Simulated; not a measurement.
Geometry optimisation: input, command and trajectory.

```yaml
crystal:
  lattice:
    - [3.7083732107, 0.0, 0.0]
    - [-1.8541866054, 3.2115454072, 0.0]
    - [0.0, 0.0, 4.8302346362]
  atoms:
    - { symbol: Ni, position: [0.0, 0.0, 0.0] }
    - { symbol: Te, position: [0.3333333333, 0.6666666667, 0.2654749187] }
    - { symbol: Te, position: [0.6666666667, 0.3333333333, 0.7345250813] }
basis:
  ecutwfc: 420
kpoints:
  mp_grid: { grid: [12, 12, 8] }
hamiltonian:
  xc: pbe
  dispersion: d3bj
scf:
  occupations: { method: gaussian, width: 0.1 }
output:
  forces: true
  stress: true
  eigenvalues: true
relax:
  adjacent_minimum: "off"
  f_tol: 0.01
  max_steps: 30
  cell: { stress_tol: 0.1, fix: [volume] }
```

```bash
dft run input.yaml --threads 1 --pin off --max-ram 2560MiB --backend cpu --events-out ev --progress --plain --runs-dir out
```

Level of theory: DFT PBE+D3(BJ), scalar-relativistic, plane waves, PAW.

The volume is held at 0.88 times that of the relaxed cell.

Of 4 frames 3 are shown, positions in Å and forces in eV/Å; the SCF threshold varies from step to step. Steps run on the plane waves of an earlier cell, with a Pulay correction in the pressure. The basis is chosen afresh for the last frame, the zero of the energies, and at times for earlier ones too; energy and pressure step there, also at an unchanged geometry. The mark taken_back stands on steps that the optimiser undid. Spin polarisation was left out; whether the Ni atoms would carry moments isn't shown by this run.

```xyz
3
Lattice="3.7084 0.0000 0.0000 -1.8542 3.2115 0.0000 0.0000 0.0000 4.8302" Properties=species:S:1:pos:R:3:forces:R:3 pbc="T T T" step=1 free_energy_over_end_meV_per_atom=0.91 pressure_GPa=13.36
Ni    0.0000    0.0000    0.0000    0.0000    0.0000    0.0000
Te    0.0000    2.1410    1.2823    0.0000    0.0000    0.2019
Te    1.8542    1.0705    3.5479    0.0000    0.0000   -0.2019
3
Lattice="3.7176 0.0000 0.0000 -1.8588 3.2196 0.0000 0.0000 0.0000 4.8062" Properties=species:S:1:pos:R:3:forces:R:3 pbc="T T T" step=2 free_energy_over_end_meV_per_atom=1.74 pressure_GPa=12.39 taken_back
Ni    0.0000    0.0000    0.0000    0.0000    0.0000    0.0000
Te    0.0000    2.1464    1.3051    0.0000    0.0000   -0.2931
Te    1.8588    1.0732    3.5011    0.0000    0.0000    0.2931
3
Lattice="3.7149 0.0000 0.0000 -1.8574 3.2172 0.0000 0.0000 0.0000 4.8134" Properties=species:S:1:pos:R:3:forces:R:3 pbc="T T T" step=4 free_energy_over_end_meV_per_atom=0.00 pressure_GPa=12.91
Ni    0.0000    0.0000    0.0000    0.0000    0.0000    0.0000
Te    0.0000    2.1448    1.2897    0.0000    0.0000   -0.0008
Te    1.8574    1.0724    3.5237    0.0000    0.0000    0.0008
```

Time: 54 s on 1 thread of Arm Neoverse V1, with other jobs on the host, peak memory 0.47 GiB.